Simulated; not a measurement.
# All-electron card of K3Sb

```
CELL_PARAMETERS angstrom
0.00000 4.24650 4.24650
4.24650 0.00000 4.24650
4.24650 4.24650 0.00000
ATOMIC_POSITIONS crystal
K 0.50000 0.50000 0.50000
K 0.75000 0.75000 0.75000
K 0.25000 0.25000 0.25000
Sb 0.00000 0.00000 0.00000
```

Atoms are numbered in the order listed.

The cell is COD entry 1539468, as deposited and not checked against the literature; nothing was relaxed.

No spin–orbit coupling, which matters for the heavy atoms here.

Levels of theory: DFT, PBE, all-electron LAPW, scalar-relativistic; DFT, PBE, PAW with the program's default frozen-core files, scalar-relativistic.

For LAPW: a Γ-centred 7×7×7 k mesh, Fermi–Dirac smearing of 0.03 eV, basis error target 0.5 meV/atom, no spin polarisation. PAW takes a cutoff of 420 eV at this cell. The runs share mesh, smearing and spin set-up. Values come from LAPW unless marked.

```
Pressure at this cell                                                                                                  : 3.1 kbar
Band gap                                                                                                               : 0.75 eV, direct at Γ
Löwdin charges (with 0.23 e of the cell spilling out of the atomic basis, so their sizes and signs hang on that basis) : K1 0.64, K2 0.57, Sb4 -1.55 e
Bader charges (from the PAW run)                                                                                       : K1 +0.69, K2 +0.66, Sb4 -2.01 e
Volume per atom                                                                                                        : 38.29 Å³
```

Of two timed runs behind this (inputs of 4 atoms), the shorter took 18 s of wall time and the longer 27 s, on one thread (processor not recorded). The program was a development build.
